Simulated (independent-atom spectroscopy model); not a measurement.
Simulated ion backscattering from a thin film (Rutherford cross sections with L'Ecuyer screening, mean atomic weights, no energy loss or resonances); ideal resolution, and atoms about as light as the ion give no peak. Conditions: 2 MeV ⁴He ions, scattering angle 170°.

Q: Which composition gives this spectrum?

```csv
energy (keV),relative intensity
725,4.7
995,4.8
1741,100.0
```

In this model the signal per atom, relative to the largest, is 0.0237 for the peak at 725, 0.0479 for the peak at 995, 1.00 for the peak at 1741.

A. NaInO₂
B. Na₂In₃O
C. Na₂In₂O
D. Na₅InO₄

A: A. Assignments: 725 O, 995 Na, 1741 In. Intensity over signal per atom gives O 4.7/0.0237 ≈ 200, Na 4.8/0.0479 ≈ 100, In 100.0/1.00 ≈ 100, in the ratio 2 : 1 : 1.
